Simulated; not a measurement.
## Trial inputs on NaMgF$_{3}$

The reference input for the program (plane-wave DFT with PAW):

```yaml
crystal:
  lattice:
    - [3.950839, 0.0, 0.0]
    - [0.0, 3.950839, 0.0]
    - [0.0, 0.0, 3.950839]
  atoms:
    - { symbol: Na, position: [0.0, 0.0, 0.0] }
    - { symbol: Mg, position: [0.5, 0.5, 0.5] }
    - { symbol: F, position: [0.5, 0.5, 0.0] }
    - { symbol: F, position: [0.5, 0.0, 0.5] }
    - { symbol: F, position: [0.0, 0.5, 0.5] }
basis:
  ecutwfc: 420
kpoints:
  mp_grid: { grid: [4, 4, 4] }
hamiltonian:
  xc: pbe
scf:
  occupations: { method: gaussian, width: 0.1 }
output:
  forces: true
  stress: true
  eigenvalues: true
```

Command:

```bash
dft run input.yaml --threads 1 --pin off --max-ram 1331MiB --backend cpu --events-out ev --progress --plain --runs-dir out
```

The run converges in 6 SCF iterations on 10 irreducible k-points: pressure 0.22 GPa, gap on the sampled k-points 5.94 eV.

The inputs are trials, many of them unsound on purpose. Their numbers show the effect of the settings and aren't properties of the material. Each trial's input is given as a difference from the reference's; energies are extrapolated to zero smearing where there is one, and pressure is positive in compression.

Trial 1:

```diff
 basis:
+  xc_grid: 1
 hamiltonian:
+  dispersion: d3bj
 scf:
+  mixing: { algorithm: broyden, preconditioner: ldos }
+  initial_density: { chi_scale: 0, normalization: atom }
+  max_iter: 79
```

The run converges in 7 SCF iterations on 10 irreducible k-points: pressure -1.62 GPa, gap on the sampled k-points 5.94 eV.

Trial 2:

```diff
 crystal:
   atoms:
-    - { symbol: Na, position: [0.0, 0.0, 0.0] }
+    - { symbol: Na, position: [0.0, 0.0, 0.0], spin: -5.0 }
 basis:
+  ecutrho_ratio: 8
 kpoints:
-  mp_grid: { grid: [4, 4, 4] }
+  mp_grid: { grid: [1, 1, 1], shift: [0, 0, 0.5] }
 scf:
-  occupations: { method: gaussian, width: 0.1 }
+  occupations: { method: gaussian, width: 0.29 }
+  lower_state_search: "off"
+  mixing: { beta: 0.54, ndim: 6, preconditioner: kerker_dos }
+  initial_density: { chi_scale: 0, normalization: atom }
+  max_iter: 52
 output:
+  populations: true
+magnetization:
+  spin_polarized: true
```

The run converges in 13 SCF iterations on 1 irreducible k-point: energy 32.9 meV per atom above the reference, pressure 0.91 GPa, gap on the sampled k-points 9.37 eV, cell moment 0.00 μB. It warns that the starting moments were lost.

Trial 3:

```diff
 basis:
-  ecutwfc: 420
+  ecutwfc: "8 Ha"
 kpoints:
+  band_path: { path: [[0, 0, 0], [0.5, 0, 0], [0.5, 0.5, 0.5]], npoints: 4 }
 hamiltonian:
-  xc: pbe
+  xc: pbesol
 scf:
+  algorithm: direct_min
+  max_iter: 97
```

The run converges in 7 SCF iterations on 10 irreducible k-points: pressure -6.88 GPa (unreliable at so low a cutoff), gap on the sampled k-points 5.64 eV. It warns that the cutoff lies under the recommended one, 420 eV for these potentials.

Trial 4:

```diff
 basis:
+  xc_grid: 3
 scf:
-  occupations: { method: gaussian, width: 0.1 }
+  occupations: { method: methfessel_paxton, width: 0.24 }
```

The run converges in 5 SCF iterations on 10 irreducible k-points: energy 0.01 meV per atom below the reference, pressure 0.22 GPa, gap on the sampled k-points 5.94 eV.

Trial 5:

```diff
 kpoints:
-  mp_grid: { grid: [4, 4, 4] }
+  mp_grid: { grid: [2, 2, 1] }
```

The run converges in 7 SCF iterations on 3 irreducible k-points: energy 107 meV per atom above the reference, pressure 2.33 GPa, gap on the sampled k-points 5.86 eV. It warns that the mesh lowers the symmetry.

Trial 6 (volume scaled):

```diff
 crystal:
   lattice:
-    - [3.950839, 0.0, 0.0]
-    - [0.0, 3.950839, 0.0]
-    - [0.0, 0.0, 3.950839]
+    - [4.0409541678, 0.0, 0.0]
+    - [0.0, 4.0409541678, 0.0]
+    - [0.0, 0.0, 4.0409541678]
 basis:
-  ecutwfc: 420
+  ecutwfc: "37 Ry"
 kpoints:
-  mp_grid: { grid: [4, 4, 4] }
+  mp_grid: { grid: [2, 2, 2] }
 hamiltonian:
+  hubbard: { sites: [{ species: F, l: p, u_eff: 1.6 }] }
 scf:
+  lower_state_search: "off"
+  mixing: { beta: 0.3, ndim: 6 }
+  initial_density: { chi_scale: 0, normalization: atom }
+  algorithm: density_mixing
+  max_iter: 20
```

The run converges in 8 SCF iterations on 4 irreducible k-points: pressure -4.17 GPa, gap on the sampled k-points 6.29 eV. Under a U the state reached may not be the lowest.

Wall times with 5 atoms in the input: PBE+D3(BJ) single point, 2.6 s; PBE single point (4 runs), 1.6 to 4.9 s each; PBE+U single point, 4.5 s; PBEsol single point, 4.6 s. They ran on one thread (processor not recorded). The times give a sense of scale, and aren't a controlled comparison. The program was a development build.
